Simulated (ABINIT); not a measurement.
The system is YSb.

```
Sb Y
1.0
     0.00000    3.09500    3.09500
     3.09500    0.00000    3.09500
     3.09500    3.09500    0.00000
Sb Y
1 1
Direct
  0.00000 0.00000 0.00000
  0.50000 0.50000 0.50000
```

| Quantity | Value |
| --- | --- |
| Program | ABINIT 10.8.3 (patched build) |
| Task | relaxation of cell and atoms |
| Functional | PBEsol |
| Potentials or basis | PseudoDojo NC SR PBEsol v0.4.1 standard |
| Cutoff | 1088 eV |
| k mesh | 6 × 6 × 6 |
| Occupations | fermi-dirac, width 0.05 eV |
| Spin | no spin polarisation |

At the start: pressure -2.1 GPa; volume 29.65 Å³/atom.

Q: How do energy, volume and symmetry change on relaxing?

A: Over 4 steps the energy falls by 6.9 meV/atom and the volume is 28.63 Å³/atom (-3.4 %); space group Fm-3m (No. 225, to 0.05 Å).

The path:
```csv
step,energy change (eV),largest force (eV/Å),pressure (GPa),volume (Å³)
1,0.0000,0.0000,-2.11,59.29
2,-0.0046,0.0000,-1.74,58.91
3,-0.0138,0.0000,0.08,57.18
4,-0.0138,0.0000,0.00,57.25
```

Final structure:
```yaml
crystal:
  lattice:
    - [0.00000, 3.05903, 3.05903]
    - [3.05903, 0.00000, 3.05903]
    - [3.05903, 3.05903, 0.00000]
  atoms:
    - { symbol: Sb, position: [0.00000, 0.00000, 0.00000] }
    - { symbol: Y, position: [0.50000, 0.50000, 0.50000] }
```

Time and hardware: the PBEsol cell relaxation behind this (2 atoms in its input) took 72 s of wall time on 4 MPI ranks of Arm Neoverse V1. Command: `mpirun --bind-to none -np 4 abinit run.abi > log 2>&1`. The host was shared, so the time is rough.
